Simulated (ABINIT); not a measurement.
Crystal: Sc3InN.

```xyz
5
Lattice="4.4482 0.0000 0.0000 0.0000 4.4482 0.0000 0.0000 0.0000 4.4482" Properties=species:S:1:pos:R:3 pbc="T T T"
In    0.0000    0.0000    0.0000
Sc    2.2241    0.0000    2.2241
Sc    0.0000    2.2241    2.2241
Sc    2.2241    2.2241    0.0000
N     2.2241    2.2241    2.2241
```

```yaml
Program: ABINIT 10.8.3 (patched build)
Task: single point
Functional: PBE
Potentials_or_basis: JTH PAW PBE v2.0
Cutoff: 707 eV
k_mesh: 6 × 6 × 6
Occupations: fermi-dirac, width 0.05 eV
Spin: no spin polarisation
```

On this cell: pressure 1.4 GPa; largest force zero by symmetry; band gap on the k mesh none (metal or under the smearing width).

The same run follows on a disturbed copy (atoms moved at random, drawn with an rms of 0.05 Å):

```
CELL_PARAMETERS angstrom
4.44820 0.00000 0.00000
0.00000 4.44820 0.00000
0.00000 0.00000 4.44820
ATOMIC_POSITIONS crystal
In 0.00783 0.99911 0.00153
Sc 0.49653 0.99969 0.49883
Sc 0.99776 0.49301 0.50084
Sc 0.49981 0.50821 0.99095
N 0.49560 0.50791 0.49327
```

**Question.** What changes?

**Answer.** The energy (extrapolated to zero smearing) moves by +6.3 meV/atom; pressure 1.5 GPa; largest force 0.427 eV/Å; band gap on the k mesh none (metal or under the smearing width).

Forces in eV/Å, atoms in the order of the input:
```
In  -0.255  0.082 -0.099
Sc   0.121  0.240 -0.120
Sc  -0.026  0.300 -0.194
Sc   0.001 -0.259  0.340
N    0.159 -0.363  0.073
```

Of two timed runs behind this (PBE single point; inputs of 5 atoms), the shorter needed 2.8 min of wall time and the longer 16 min, on one thread of Arm Neoverse V1. Launch command: `abinit run.abi > log 2>&1`. The hosts were shared with other jobs.
